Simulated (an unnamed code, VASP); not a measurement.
# Two plane-wave programs on Cr

```
Cr
1.0
    -1.49163    1.49163    1.49163
     1.49163   -1.49163    1.49163
     1.49163    1.49163   -1.49163
Cr
1
Direct
  0.00000 0.00000 0.00000
```

Alike in both runs: task single point; functional PBEsol; k mesh 20 × 20 × 20; occupations gaussian, width 0.1 eV; no spin polarisation.

|  | VASP | unnamed code |
| --- | --- | --- |
| version | VASP 6.6.1 | unnamed code |
| potentials or method | VASP PAW PBE potentials, release 64 (Cr_pv) | scalar-relativistic, plane waves, PAW |
| plane-wave cutoff (eV) | 520 | 420 |
| valence electrons in the cell | 12 | 14 |

|  | VASP | unnamed code | unnamed code less VASP |
| --- | --- | --- | --- |
| gap on the k mesh at the Fermi level (eV) | none | none | - |
| pressure (GPa) | -34.2 | -33.9 | +0.25 |

A gap of «none» marks a metal or a gap that the smearing closes. The two sets of potentials don't hold the same shells in valence.

Caveats: the cell as given lies far from equilibrium; so large a pressure means that the cell lies far from this level's equilibrium, or that cutoff or potentials fall short (VASP); the potentials were made for another functional, which shifts forces and pressure (VASP); the run has no spin polarisation. Spin polarisation is off, so any magnetic state and its effect on volume and gap are missing.

How long it took:

|  | VASP | unnamed code |
| --- | --- | --- |
| wall time | not given | 4.1 s |
| run on | 1 core | 1 thread |
| processor | Intel Xeon Platinum 8488C (Sapphire Rapids) | not recorded |
| launch command | `mpirun -np 1 vasp_std > vasp.out` | `dft run input.yaml --threads 1 --pin off --max-ram 1331MiB --backend cpu --events-out ev --progress --plain --runs-dir out` |

Each time is that of a single run on a shared host, so it is rough. A run may also have computed things that aren't shown. The unnamed code was a development build. These times show the scale of the cost.
